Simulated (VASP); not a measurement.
# AlP (F-43m) in VASP: notebook

One crystal, AlP, is run at these levels: PBE; tasks: G0W0 quasiparticle levels.

All numbers are computed with VASP 6.6.1; they aren't measurements. Logs are shortened: lines on timing, memory, paths and dates and some standing lists are left out, and cuts for length are marked.

**1. Starting point**

Symmetry: F-43m, No. 216, cubic system. Conventional cell: a = 5.451 Å, b = 5.451 Å, c = 5.451 Å, α = 90.00°, β = 90.00°, γ = 90.00°. P (site symmetry -43m) is surrounded by 4 Al at 2.36 Å. Al (site symmetry -43m) has 4 P at 2.36 Å as nearest neighbours.

**2. G0W0 quasiparticle levels, PBE**

The input, POSCAR:

```
AlP
1.0
    0.0000000000      2.7255000000      2.7255000000
    2.7255000000      0.0000000000      2.7255000000
    2.7255000000      2.7255000000      0.0000000000
P Al
1 1
Direct
    0.7500000000      0.7500000000      0.7500000000
    0.0000000000      0.0000000000      0.0000000000
```

The input, INCAR.step1:

```
SYSTEM = AlP
ALGO = Normal
EDIFF = 1E-8
ENCUT = 450
GGA = PE
ISMEAR = 0
LASPH = .True.
LCHARG = .False.
LREAL = .False.
LWAVE = .True.
NELM = 80
PREC = Accurate
SIGMA = 0.01
```

The input, INCAR.step2:

```
SYSTEM = AlP
ALGO = Exact
EDIFF = 1E-8
ENCUT = 450
GGA = PE
ISMEAR = 0
ISTART = 1
LASPH = .True.
LCHARG = .False.
LOPTICS = .True.
LREAL = .False.
LWAVE = .True.
NBANDS = 246
NELM = 1
PREC = Accurate
SIGMA = 0.01
```

The input, INCAR.step3:

```
SYSTEM = AlP
ALGO = EVGW0
EDIFF = 1E-8
ENCUT = 450
ENCUTGW = 50
GGA = PE
ISMEAR = 0
ISTART = 1
LASPH = .True.
LCHARG = .False.
LREAL = .False.
LWAVE = .False.
NBANDS = 246
NBANDSGW = 12
NELMGW = 1
NOMEGA = 48
PREC = Accurate
PRECFOCK = Fast
SIGMA = 0.01
```

The input, KPOINTS:

```
k-points
0
Gamma
  3 3 3
  0 0 0
```

Potentials or basis: VASP PAW PBE potentials, release 64 (P_GW, Al_GW).

The run is started by

```console
cat potpaw_PBE.64/P_GW/POTCAR potpaw_PBE.64/Al_GW/POTCAR > POTCAR
cp INCAR.step1 INCAR
mpirun -np 1 vasp_std > vasp.out
cp INCAR.step2 INCAR
mpirun -np 1 vasp_std > vasp.out
cp INCAR.step3 INCAR
mpirun -np 1 vasp_std > vasp.out
```

OUTCAR:

```text
SYSTEM = AlP
   EDIFF = 1E-8
   ENCUT = 450
   ENCUTGW = 50
   GGA = PE
   ISMEAR = 0
   ISTART = 1
   LASPH = .True.
   LREAL = .False.
   NELMGW = 1
   PREC = Accurate
   PRECFOCK = Fast

 Found      4 irreducible k-points:

 Following reciprocal coordinates:
            Coordinates               Weight
  0.000000  0.000000  0.000000      1.000000
  0.333333  0.000000  0.000000      8.000000
  0.333333  0.333333  0.000000      6.000000
 -0.333333  0.333333  0.000000     12.000000
   k-points           NKPTS =      4   k-points in BZ     NKDIM =     27   number of bands    NBANDS=    246
   number of dos      NEDOS =    301   number of ions     NIONS =      2
   total plane-waves  NPLWV =  21952
   dimension x,y,z NGX =    28 NGY =   28 NGZ =   28
   dimension x,y,z NGXF=    56 NGYF=   56 NGZF=   56
   ions per type =               1   1
   NGX,Y,Z   is equivalent  to a cutoff of  12.08, 12.08, 12.08 a.u.
   NGXF,Y,Z  is equivalent  to a cutoff of  24.15, 24.15, 24.15 a.u.
 SYSTEM =  AlP
   PREC   = accura    normal or accurate (medium, high low for compatibility)
   ISTART =      1    job   : 0-new  1-cont  2-samecut
   ICHARG =      0    charge: 1-file 2-atom 10-const
   ISPIN  =      1    spin polarized calculation?
   LNONCOLLINEAR =      F non collinear calculations
   LSORBIT =      F    spin-orbit coupling
   LASPH  =      T    aspherical Exc in radial PAW
   ENCUT  =  450.0 eV  33.07 Ry    5.75 a.u.   6.67  6.67  6.67*2*pi/ulx,y,z
   NELM   =     60;   NELMIN=  2; NELMDL=  0     # of ELM steps
   EDIFF  = 0.1E-07   stopping-criterion for ELM
   LREAL  =      F    real-space projection
   EDIFFG = 0.1E-06   stopping-criterion for IOM
   NSW    =      0    number of steps for IOM
   IBRION =     -1    ionic relax: 0-MD 1-quasi-New 2-CG
   NFREE  =      0    steps in history (QN), initial steepest desc. (CG)
   ISIF   =      0    stress and relaxation
   ISYM   =      3    0-nonsym 1-usesym 2-fastsym
   POTIM  = 0.5000    time-step for ionic-motion
   TEBEG  =    0.0;   TEEND  =   0.0 temperature during run
   PSTRESS=    0.0 pullay stress
   NELECT =       8.0000    total number of electrons
   NUPDOWN=      -1.0000    fix difference up-down
   EMIN   =  10.00;   EMAX   =-10.00  energy-range for DOS
   EFERMI =   0.00;   METHOD = LEGACY
   ISMEAR =     0;   SIGMA  =   0.01  broadening in eV -4-tet -1-fermi 0-gaus
   EFERMI_NEDOS =   21; number of points for ismear=-14 and -15
   IALGO  =     38    algorithm
   IMIX   =      4    mixing-type and parameters
     AMIX     =   0.40;   BMIX     =  1.00
     AMIX_MAG =   1.60;   BMIX_MAG =  1.00
  volume/ion in A,a.u.               =      20.25       136.63
  Fermi-wavevector in a.u.,A,eV,Ry     =   0.953488  1.801831 12.369596  0.909140
  Thomas-Fermi vector in A             =   2.082148
   LORBIT       =      0    0 simple, 1 ext, 2 COOP (PROOUT), +10 PAW based schemes
   GGA     = PE    functional components
   LHFCALC =     T    Hartree Fock is set to
   PRECFOCK=fast      Normal, Fast or Accurate (Low or Medium for compatibility)
   ENCUT4O =  -1.0   cutoff for four orbital integrals eV
   NKREDX  =     1    reduce k-point grid by
   NKREDY  =     1    reduce k-point grid by
   NKREDZ  =     1    reduce k-point grid by
   AEXX    =    1.0000 exact exchange contribution
   HFSCREEN=    0.0000 screening length (either q_TF or 0.3 A-1)
   HFSCREENC=   0.0000 screening length for correlation (either q_TF or 0.3 A-1)
   ENCUTFOCK=  -1.0 apply spherical cutoff to Coloumb kernel
   IVDW    =     0    specifies the selected vdW correction
   LEPSILON=     F    determine dielectric tensor
   LRPA    =     F    only Hartree local field effects (RPA)
   LRPAFORCE           =     F    calculate RPA forces
   ENCUTGW             =  50.0    cutoff for response function in eV
   ENCUTGWSOFT         =  40.0    soft cutoff for Coulomb kernel in GW response function in eV
   ENCUTLF             =  -1.0    cutoff for local field effects
   NELMGW              =     1    number of iterations in solving QP/BSE equation
   NELMHF              =     1    number of iterations in the inner HF iteration
   NKREDLFX            =     1    NKREDLFY  =   1   NKREDLFZ  =   1
 non-spin polarized calculation
 Gauss-broadening in eV      SIGMA  =   0.01
  energy-cutoff  :      450.00
  volume of cell :       40.49
 maximum number of plane-waves:       893
 NGX is ok and might be reduce to    28
  NGX = 16; NGY = 16; NGZ = 16
   NGX = 13   NGY = 13   NGZ = 13
 maximum number of plane-waves:        34
 NGX is ok and might be reduce to    10

 QP shifts <psi_nk| G(iteration)W_0 |psi_nk>: iteration 1
 for sc-GW calculations column KS-energies equals QP-energies in previous step
 and V_xc(KS)=  KS-energies - (<T + V_ion + V_H > + <T+V_H+V_ion>^1  + <V_x>^1)

 k-point   1 :       0.0000    0.0000    0.0000
  band No.  KS-energies  QP-energies   sigma(KS)   V_xc(KS)     V^pw_x(r,r')   Z            occupation Imag(sigma)

      1      -7.5325      -7.8615     -11.5025     -11.0661     -18.3884       0.7541       2.0000       1.4157
      2       4.0186       3.7399     -12.3490     -11.9873     -14.4720       0.7705       2.0000       0.0843
      3       4.0186       3.7399     -12.3490     -11.9873     -14.4720       0.7705       2.0000       0.0843
      4       4.0186       3.7399     -12.3490     -11.9873     -14.4720       0.7705       2.0000       0.0843
      5       7.3455       7.8119      -9.5209     -10.1275      -5.2000       0.7689       0.0000      -0.0957
      6       8.5126       8.9661      -9.0475      -9.6479      -4.7204       0.7554       0.0000      -0.0999
      7       8.5126       8.9661      -9.0475      -9.6479      -4.7204       0.7554       0.0000      -0.0999
      8       8.5126       8.9661      -9.0475      -9.6479      -4.7204       0.7554       0.0000      -0.0999
      9      12.7747      13.3539      -9.1780      -9.9378      -4.1382       0.7623       0.0000      -0.1880
     10      12.7747      13.3539      -9.1780      -9.9378      -4.1382       0.7623       0.0000      -0.1880
     11      14.2953      14.2501      -7.7803      -7.7231      -2.1975       0.7893       0.0000      -0.4286
     12      16.2347      16.2215      -8.0036      -7.9861      -2.0547       0.7574       0.0000      -0.5982

 k-point   2 :       0.3333    0.0000    0.0000
  band No.  KS-energies  QP-energies   sigma(KS)   V_xc(KS)     V^pw_x(r,r')   Z            occupation Imag(sigma)
[... 33 lines left out ...]
      1      -5.3117      -5.4628     -12.2762     -12.0561     -18.5217       0.6863       2.0000       0.8626
      2      -0.9402      -1.4515     -11.1194     -10.4171     -14.5550       0.7281       2.0000       0.2210
      3       0.4339      -0.1202     -10.8991     -10.1583     -13.5865       0.7481       2.0000       0.1405
      4       2.5228       2.1185     -11.8093     -11.2765     -14.1946       0.7588       2.0000       0.0883
      5       6.7839       7.0212      -8.4782      -8.7830      -4.3897       0.7784       0.0000      -0.0886
      6      10.4000      10.8347      -9.4792     -10.0455      -4.9274       0.7676       0.0000      -0.1400
      7      11.5511      12.0014      -9.2287      -9.8324      -4.1493       0.7458       0.0000      -0.2138
      8      11.8214      12.3964      -9.8930     -10.6622      -5.0235       0.7475       0.0000      -0.1900
      9      12.9114      13.3822      -9.1834      -9.8046      -4.0419       0.7578       0.0000      -0.2483
     10      12.9183      13.2133      -8.9332      -9.3301      -3.2712       0.7433       0.0000      -0.3212
     11      19.2473      19.3953      -8.5353      -8.7317      -2.4092       0.7535       0.0000      -0.7187
     12      19.7016      19.7800      -8.6100      -8.7127      -2.3057       0.7628       0.0000      -0.8327
```

Run time: 29 s. Hardware: 1 thread of Intel Xeon Platinum 8559C (Emerald Rapids), shared host; peak memory 0.25 GiB.

The run converged, but some of its settings lie outside the range that counts as converged, so its numbers aren't taken as properties of the crystal.

What came out:

```
Band gap on the k mesh, mean-field level : 2.15 eV, indirect (least direct gap 3.33 eV)
Quasiparticle gap                        : 2.62 eV
Least direct quasiparticle gap           : 4.07 eV
```

Caveat: the k mesh is coarse (spacing up to 0.67 Å⁻¹), so the values aren't converged; bands, screening cutoff and mesh are small and nothing is extrapolated, so the quasiparticle values aren't converged; an odd mesh through Γ misses points on the zone boundary, where band edges often lie.

**3. G0W0 quasiparticle levels, PBE**

POSCAR is that of step 2.

INCAR.step1 is that of step 2.

INCAR.step2 is that of step 2.

Edit INCAR.step3 of step 2 so:

```diff
@@ -4,3 +4,3 @@
 ENCUT = 450
-ENCUTGW = 50
+ENCUTGW = 75
 GGA = PE
```

KPOINTS is that of step 2.

Potentials or basis: VASP PAW PBE potentials, release 64 (P_GW, Al_GW).

The run is started by

```console
cat potpaw_PBE.64/P_GW/POTCAR potpaw_PBE.64/Al_GW/POTCAR > POTCAR
cp INCAR.step1 INCAR
mpirun -np 1 vasp_std > vasp.out
cp INCAR.step2 INCAR
mpirun -np 1 vasp_std > vasp.out
cp INCAR.step3 INCAR
mpirun -np 1 vasp_std > vasp.out
```

OUTCAR:

```text
SYSTEM = AlP
   EDIFF = 1E-8
   ENCUT = 450
   ENCUTGW = 75
   GGA = PE
   ISMEAR = 0
   ISTART = 1
   LASPH = .True.
   LREAL = .False.
   NELMGW = 1
   PREC = Accurate
   PRECFOCK = Fast

 Found      4 irreducible k-points:

 Following reciprocal coordinates:
            Coordinates               Weight
  0.000000  0.000000  0.000000      1.000000
  0.333333  0.000000  0.000000      8.000000
  0.333333  0.333333  0.000000      6.000000
 -0.333333  0.333333  0.000000     12.000000
   k-points           NKPTS =      4   k-points in BZ     NKDIM =     27   number of bands    NBANDS=    246
   number of dos      NEDOS =    301   number of ions     NIONS =      2
   total plane-waves  NPLWV =  21952
   dimension x,y,z NGX =    28 NGY =   28 NGZ =   28
   dimension x,y,z NGXF=    56 NGYF=   56 NGZF=   56
   ions per type =               1   1
   NGX,Y,Z   is equivalent  to a cutoff of  12.08, 12.08, 12.08 a.u.
   NGXF,Y,Z  is equivalent  to a cutoff of  24.15, 24.15, 24.15 a.u.
 SYSTEM =  AlP
[... 55 lines left out ...]
 non-spin polarized calculation
 Gauss-broadening in eV      SIGMA  =   0.01
  energy-cutoff  :      450.00
  volume of cell :       40.49
 maximum number of plane-waves:       893
 NGX is ok and might be reduce to    28
  NGX = 16; NGY = 16; NGZ = 16
   NGX = 13   NGY = 13   NGZ = 13
 maximum number of plane-waves:        64
 NGX is ok and might be reduce to    14

 QP shifts <psi_nk| G(iteration)W_0 |psi_nk>: iteration 1
 for sc-GW calculations column KS-energies equals QP-energies in previous step
 and V_xc(KS)=  KS-energies - (<T + V_ion + V_H > + <T+V_H+V_ion>^1  + <V_x>^1)

 k-point   1 :       0.0000    0.0000    0.0000
  band No.  KS-energies  QP-energies   sigma(KS)   V_xc(KS)     V^pw_x(r,r')   Z            occupation Imag(sigma)

      1      -7.5325      -8.0340     -11.7323     -11.0661     -18.3884       0.7528       2.0000       1.4134
      2       4.0186       3.5309     -12.6241     -11.9873     -14.4720       0.7659       2.0000       0.0850
      3       4.0186       3.5309     -12.6241     -11.9873     -14.4720       0.7659       2.0000       0.0850
      4       4.0186       3.5309     -12.6241     -11.9873     -14.4720       0.7659       2.0000       0.0850
      5       7.3455       7.7098      -9.6516     -10.1275      -5.2000       0.7655       0.0000      -0.0912
      6       8.5126       8.8610      -9.1854      -9.6479      -4.7204       0.7533       0.0000      -0.0963
      7       8.5126       8.8610      -9.1854      -9.6479      -4.7204       0.7533       0.0000      -0.0963
      8       8.5126       8.8610      -9.1854      -9.6479      -4.7204       0.7533       0.0000      -0.0963
      9      12.7747      13.2246      -9.3451      -9.9378      -4.1382       0.7591       0.0000      -0.1820
     10      12.7747      13.2246      -9.3451      -9.9378      -4.1382       0.7591       0.0000      -0.1820
     11      14.2953      14.2275      -7.8093      -7.7231      -2.1975       0.7866       0.0000      -0.4070
     12      16.2347      16.1758      -8.0640      -7.9861      -2.0547       0.7561       0.0000      -0.5823
[... 36 lines left out ...]
      1      -5.3117      -5.6661     -12.5745     -12.0561     -18.5217       0.6836       2.0000       0.8610
      2      -0.9402      -1.5954     -11.3197     -10.4171     -14.5550       0.7259       2.0000       0.2157
      3       0.4339      -0.2499     -11.0761     -10.1583     -13.5865       0.7451       2.0000       0.1344
      4       2.5228       1.9396     -12.0492     -11.2765     -14.1946       0.7548       2.0000       0.0862
      5       6.7839       6.9487      -8.5710      -8.7830      -4.3897       0.7771       0.0000      -0.0854
      6      10.4000      10.7143      -9.6346     -10.0455      -4.9274       0.7650       0.0000      -0.1348
      7      11.5511      11.8871      -9.3807      -9.8324      -4.1493       0.7439       0.0000      -0.2088
      8      11.8214      12.2565     -10.0778     -10.6622      -5.0235       0.7446       0.0000      -0.1838
      9      12.9114      13.2658      -9.3358      -9.8046      -4.0419       0.7559       0.0000      -0.2437
     10      12.9183      13.1255      -9.0511      -9.3301      -3.2712       0.7424       0.0000      -0.3174
     11      19.2473      19.3108      -8.6471      -8.7317      -2.4092       0.7516       0.0000      -0.7112
     12      19.7016      19.7062      -8.7067      -8.7127      -2.3057       0.7608       0.0000      -0.8206
```

OUTCAR.step2:

```text
SYSTEM = AlP
   EDIFF = 1E-8
   ENCUT = 450
   GGA = PE
[... 519 lines left out ...]
  --------------------------------------------------------------------------------------------------------------
     0.00000    16.23432    16.23432    16.23432     0.00000    -0.00000     0.00000
     2.29835    23.47983    23.47983    23.47983     0.00000    -0.00000     0.00000
     4.59670   -20.76697   -20.76697   -20.76697     0.00000     0.00000    -0.00000
     6.89504    -7.94126    -7.94126    -7.94126    -0.00000     0.00000    -0.00000
     9.19339    -2.99216    -2.99216    -2.99216    -0.00000    -0.00000    -0.00000
    11.49174    -2.08353    -2.08353    -2.08353    -0.00000    -0.00000    -0.00000
[... 92 lines left out ...]
   225.23813     0.99281     0.99281     0.99281    -0.00000     0.00000    -0.00000
   227.53648     0.99296     0.99296     0.99296    -0.00000     0.00000    -0.00000
```

It took 43 s on 1 thread of Intel Xeon Platinum 8559C (Emerald Rapids), shared host; peak memory 0.25 GiB.

The run converged, but some of its settings lie outside the range that counts as converged, so its numbers aren't taken as properties of the crystal.

Results:

| Quantity | Value |
| --- | --- |
| Band gap on the k mesh, mean-field level | 2.15 eV, indirect (least direct gap 3.33 eV) |
| Quasiparticle gap | 2.76 eV |
| Least direct quasiparticle gap | 4.18 eV |

Caveat: the k mesh is coarse (spacing up to 0.67 Å⁻¹), so the values aren't converged; bands, screening cutoff and mesh are small and nothing is extrapolated, so the quasiparticle values aren't converged; an odd mesh through Γ misses points on the zone boundary, where band edges often lie.

**4. The reference run**

An earlier run on the cell as given: functional PBE; potentials or basis VASP PAW PBE potentials, release 64 (P, Al); cutoff 520 eV; k mesh 8 × 8 × 8; occupations fermi-dirac, width 0.05 eV; no spin polarisation.

- Pressure: 2.6 GPa
- Band gap on the k mesh: 1.57 eV, indirect (least direct gap 3.35 eV)
